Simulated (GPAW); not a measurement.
LiO:

```
O Li
1.0
     2.67161    0.00000    0.00000
     0.00000    2.67161    0.00000
     0.00000    0.00000    2.13188
O Li
1 1
Direct
  0.50000 0.50000 0.50000
  0.00000 0.00000 0.00000
```

The cell comes from a database or a generator and needn't be the stable form of this composition.

Base run:

```yaml
Program: GPAW 26.7.0
Functional: LDA
Potentials_or_basis: the program's PAW data sets (release 1.2.1) made for this functional
Cutoff: 800 eV
Basis: pw
k_mesh: 10 × 10 × 12
Occupations: fermi-dirac, width 0.05 eV
Spin: no spin polarisation
```

Its results: pressure -8.7 GPa.

Problem. After a change of settings the same cell gave: pressure -3.8 GPa. Which change was it?
A. functional from LDA to BLYP; potentials or basis from the program's PAW data sets (release 1.2.1) made for this functional to PAW data sets generated in the run's folder for this functional
B. functional from LDA to PBEsol; potentials or basis from the program's PAW data sets (release 1.2.1) made for this functional to PAW data sets generated in the run's folder for this functional
C. functional from LDA to r2SCAN; potentials or basis from the program's PAW data sets (release 1.2.1) made for this functional to GPAW PAW data sets (gpaw-data 1.2.1)

Solution. C.

Caveats: an odd number of electrons without spin polarisation forces a metal; a magnetic or distorted state may lie lower; the PAW data sets were made with another functional, which shifts forces and pressure a little (some runs).

Not every run made on this cell is shown here.

Wall-clock times with 2 atoms in the input: BLYP band structure, 14 s; LDA band structure, 14 s; PBEsol band structure, 16 s; r2SCAN band structure, 40 s. They ran on one thread of Intel Xeon 6975P-C (Granite Rapids). The times give a sense of scale, and aren't a controlled comparison. The hosts were shared with other jobs.
